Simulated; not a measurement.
The system is Ta2Se.

```
Ta Se
1.0
     3.37500    0.00000    0.00000
     0.00000    3.37500    0.00000
     0.00000    0.00000    9.83200
Ta Se
4 2
Direct
  0.00000 0.50000 0.92240
  0.50000 0.00000 0.07760
  0.00000 0.50000 0.24470
  0.50000 0.00000 0.75530
  0.00000 0.50000 0.63350
  0.50000 0.00000 0.36650
```

- Program: an electronic-structure code
- Task: relaxation of cell and atoms
- Functional: r2SCAN
- Dispersion: D4
- Potentials or basis: built-in PAW
- Cutoff: 500 eV (not typed: the program's choice for these potentials)
- k mesh: 8 × 8 × 3
- Occupations: fermi-dirac, width 0.05 eV
- Spin: no spin polarisation

At the start: volume 18.67 Å³/atom.

Problem. How do energy, volume and symmetry change on relaxing?

Solution. It ends after 4 steps and the volume is 19.07 Å³/atom (+2.2 %); space group P4/nmm (No. 129, to 0.05 Å).

Step by step:
| step | energy change (eV) | largest force (eV/Å) | volume (Å³) |
| --- | --- | --- | --- |
| 1 | 0.0000 | 0.1476 | 111.99 |
| 2 | -0.0193 | 0.0980 | 114.21 |
| 3 | -0.0207 | 0.0058 | 114.45 |
| 4 | -0.0214 | 0.0057 | 114.45 |

Final structure:
```cif
data_structure
_symmetry_space_group_name_H-M 'P 1'
_symmetry_Int_Tables_number 1
_cell_length_a 3.3712
_cell_length_b 3.3712
_cell_length_c 10.0704
_cell_angle_alpha 90.000
_cell_angle_beta 90.000
_cell_angle_gamma 90.000
_cell_volume 114.45
loop_
_atom_site_label
_atom_site_type_symbol
_atom_site_fract_x
_atom_site_fract_y
_atom_site_fract_z
_atom_site_occupancy
Ta1 Ta 0.00000 0.50000 0.92441 1
Ta2 Ta 0.50000 0.00000 0.07559 1
Ta3 Ta 0.00000 0.50000 0.23757 1
Ta4 Ta 0.50000 0.00000 0.76243 1
Se1 Se 0.00000 0.50000 0.64230 1
Se2 Se 0.50000 0.00000 0.35770 1
```

Caveat: the plane-wave basis is chosen anew once the cell has moved, so the energies of steps on either side of that aren't comparable; pairwise dispersion overbinds metals, which lowers pressure and volume; the PAW data sets come from PBE, with cores solved anew for the run's functional, which leaves a small shift of forces and pressure.

Timing: the r2SCAN+D4 cell relaxation behind this (6 atoms in its input) took 72 s on 2 threads of Arm Neoverse V2, with a peak memory of 0.68 GiB. Command: `dft run input.yaml --threads 2 --pin off --max-ram 5632MiB --backend cpu --events-out ev --progress --plain --runs-dir out`. The host was shared with other jobs. The program was a development build.
